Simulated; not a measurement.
Pd:

```
Pd
1.0
     2.78367    0.00000    0.00000
    -1.39183    2.41072    0.00000
     0.00000    0.00000    4.62889
Pd
2
Cartesian
  0.0000 1.6071 1.1572
  1.3918 0.8036 3.4717
```

This isn't the form of Pd at room conditions, which is fcc.

Base run:

* Program: an electronic-structure code
* Functional: r2SCAN
* Potentials or basis: all-electron LAPW, scalar-relativistic
* Cutoff: 260 eV (chosen from the basis error)
* Basis error allowed: 0.001 eV/atom
* k mesh: 11 × 11 × 6
* Occupations: fermi-dirac, width 0.05 eV
* Spin: no spin polarisation

Its results: pressure -5.6 GPa.

The run is repeated on the same cell with these changes: functional from r2SCAN to PBEsol. What comes out?

Pressure -10.4 GPa.

Run times: of two timed runs behind this (inputs of 2 atoms), the shorter needed 48 s of wall time and the longer 58 s, on one thread of Arm Neoverse N1. The hosts were shared, so the times are rough. The program was a development build.
